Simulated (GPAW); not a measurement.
Runs of GPAW 26.7.0 on TaS2. The structure is hexagonal, space group P6_3/mmc (No. 194). The conventional cell has a = 3.339 Å, b = 3.339 Å, c = 12.551 Å, α = 90.00°, β = 90.00°, γ = 120.00°. Ta (site symmetry -6m2) is surrounded by 6 S at 2.47 Å. S (site symmetry 3m) is surrounded by 3 Ta at 2.47 Å. The cell is a database's computed one.

| task | level | potentials or basis | spin | cell | k mesh | optimizer | fmax | max steps | target pressure | convergence | gap on the mesh (eV) | pressure (GPa) | V0 of scaled cells (Å³/atom) | B0 (GPa) | largest force (eV/Å) |
| --- | --- | --- | --- | --- | --- | --- | --- | --- | --- | --- | --- | --- | --- | --- | --- |
| relaxation of cell and atoms | PBEsol | PAW data sets generated in the run's folder for this functional, pw | off | relaxed to 2 GPa | 5 × 5 × 2 | BFGS | 0.02 eV/Å | 60 | 2 GPa | density=1e-05 forces=0.0001 | none | 2.0 | - | - | - |
| relaxation of cell and atoms | PBEsol | PAW data sets generated in the run's folder for this functional, pw | off | relaxed to 10 GPa | 5 × 5 × 2 | BFGS | 0.02 eV/Å | 60 | 10 GPa | density=1e-05 forces=0.0001 | none | 10.0 | - | - | - |
| band structure | vdW-DF2 | GPAW PAW data sets (gpaw-data 1.2.1), pw | SOC, no magnetisation | as given | 6 × 6 × 2 | - | - | - | - | - | - | - | - | - | (a) |
| equation of state | LDA | the program's PAW data sets (release 1.2.1) made for this functional, newer versions, pw | off | as given | 6 × 6 × 2 | - | - | - | - | - | - | - | (c) | 140 | - |
| relaxation of cell and atoms | PBEsol | PAW data sets generated in the run's folder for this functional, pw | off | relaxed to 30 GPa | 5 × 5 × 2 | BFGS | 0.02 eV/Å | 60 | 30 GPa | density=1e-05 forces=0.0001 | none | 29.9 | - | - | 0.01 |
| band structure | r2SCAN | GPAW PAW data sets (gpaw-data 1.2.1), pw | SOC, no magnetisation | as given | 6 × 6 × 2 | - | - | - | - | - | - | 0.2 | - | - | 0.06 |
| equation of state | vdW-DF-cx | GPAW PAW data sets (gpaw-data 1.2.1), pw | off | as given | 6 × 6 × 2 | - | - | - | - | - | - | - | 20.13 | 129 | - |
| relaxation of cell and atoms | PBEsol | PAW data sets generated in the run's folder for this functional, pw | off | relaxed | 5 × 5 × 2 | BFGS | 0.02 eV/Å | 60 | - | density=1e-05 forces=0.0001 | none | 0.0 | - | - | - |
| relaxation of cell and atoms | PBEsol | PAW data sets generated in the run's folder for this functional, pw | off | relaxed to 5 GPa | 5 × 5 × 2 | BFGS | 0.02 eV/Å | 60 | 5 GPa | density=1e-05 forces=0.0001 | none | 4.9 | - | - | - |
| band structure | RPBE | the program's PAW data sets (release 1.2.1) made for this functional, pw | SOC, no magnetisation | as given | 6 × 6 × 2 | - | - | - | - | - | - | (b) | - | - | 0.43 |
| relaxation of cell and atoms | PBEsol | PAW data sets generated in the run's folder for this functional, pw | off | relaxed to 20 GPa | 5 × 5 × 2 | BFGS | 0.02 eV/Å | 60 | 20 GPa | density=1e-05 forces=0.0001 | none | 20.0 | - | - | 0.01 |

Alike in all rows: cutoff (eV) 600; smearing fermi-dirac 0.05 eV; the mesh is coarse, so values aren't converged.

Task: Estimate the missing entries.

Result: (a) 1.04; (b) 4.5; (c) 19.34.

Caveats: all runs use coarse meshes; this functional lacks dispersion, which binds the layers, so the pressure and a relaxed spacing across them are unreliable (some runs); the real-space grid changes only in steps as the cell moves (some runs); the volume moved by over 15 % at a fixed basis, so the end points are rough (some runs); spin-orbit coupling was added after a scalar SCF, so levels and gaps hold it while energy, forces, pressure and moments don't (some runs); this program's spin-orbit splittings come out too wide for heavy elements (some runs); the PAW data sets were made with another functional, which shifts forces and pressure a little (some runs); the cell was scaled at fixed shape and fractional positions, which overstates the stiffness of a crystal with free parameters, most of all of layers and chains (some runs).

A k mesh can miss the band edges, and rows without SOC leave out spin-orbit coupling on Ta.

A gap of «none» marks a metal or a gap under the smearing width.

Runs at the PBE level aren't shown here.

Wall times with 6 atoms in the input: vdW-DF2 band structure, 2.9 min; RPBE band structure, 4.3 min; LDA equation of state, 4.7 min; vdW-DF-cx equation of state, 4.9 min; PBEsol cell relaxation (6 runs), 5.8 to 6.6 min each; r2SCAN band structure, 6.8 min. They ran on one thread of Arm Neoverse V2. This isn't a like-for-like benchmark. The hosts were shared with other jobs.
